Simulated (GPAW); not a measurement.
A run of GPAW 26.7.0 is set up as follows.

File run.py:

```python
from ase import Atoms
from ase.filters import FrechetCellFilter
from ase.io import write
from ase.optimize import BFGS
from ase.units import GPa
from gpaw import GPAW, PW, setup_paths

setup_paths.insert(0, '.')

atoms = Atoms(['Hf', 'N'],
              cell=[[0.0, 2.256, 2.256],
                    [2.256, 0.0, 2.256],
                    [2.256, 2.256, 0.0]],
              scaled_positions=[[0.0, 0.0, 0.0],
                                [0.5, 0.5, 0.5]],
              pbc=True)

calc = GPAW(mode=PW(800),
            xc='PBEsol',
            kpts={'size': (10, 10, 10), 'gamma': True},
            occupations={'name': 'fermi-dirac', 'width': 0.05},
            nbands=19,
            convergence={'density': 1e-05, 'forces': 0.0001},
            maxiter=150,
            txt='gpaw.txt')
atoms.calc = calc
opt = BFGS(FrechetCellFilter(atoms, scalar_pressure=10 * GPa), trajectory='relax.traj', logfile='-')
done = opt.run(fmax=0.02, steps=60)
calc.write('gs.gpw')
write('result.traj', atoms)
print('Converged:', done)
print('Cell:', atoms.cell.cellpar().round(4))
print('Volume:', round(atoms.get_volume(), 4))
print(atoms.get_scaled_positions().round(5))
```

Potentials or basis: PAW data sets generated in the run's folder for this functional, pw.

Run with:

```bash
$ gpaw-setup -f PBEsol Hf N
$ OMP_NUM_THREADS=1 python run.py
```

What does it give for the band gap on the k mesh?

None (metal or under the smearing width).

What does it give for the space group after relaxing (to 0.05 Å)?

Fm-3m (No. 225).

Predict the relaxed volume.

11.05 Å³/atom.

What does it give for the relaxed cell?

a = 3.150 Å, b = 3.150 Å, c = 3.150 Å, α = 60.00°, β = 60.00°, γ = 60.00°.

The path:
| step | energy change (eV) | largest force (eV/Å) | pressure (GPa) | volume (Å³) |
| --- | --- | --- | --- | --- |
| 1 | 0.0000 | 0.0000 | -1.62 | 22.96 |
| 2 | 0.0039 | 0.0000 | 3.66 | 22.56 |
| 3 | 0.0255 | 0.0000 | 10.28 | 22.10 |

Caveat: the real-space grid changes only in steps as the cell moves. The run has no spin-orbit coupling, so splittings on Hf are missing.

Run time: the PBEsol cell relaxation behind this (2 atoms in its input) took 31 s (wall time) on one thread of AMD EPYC 9R45 (Zen 5). The host was shared with other jobs, which can slow a run.
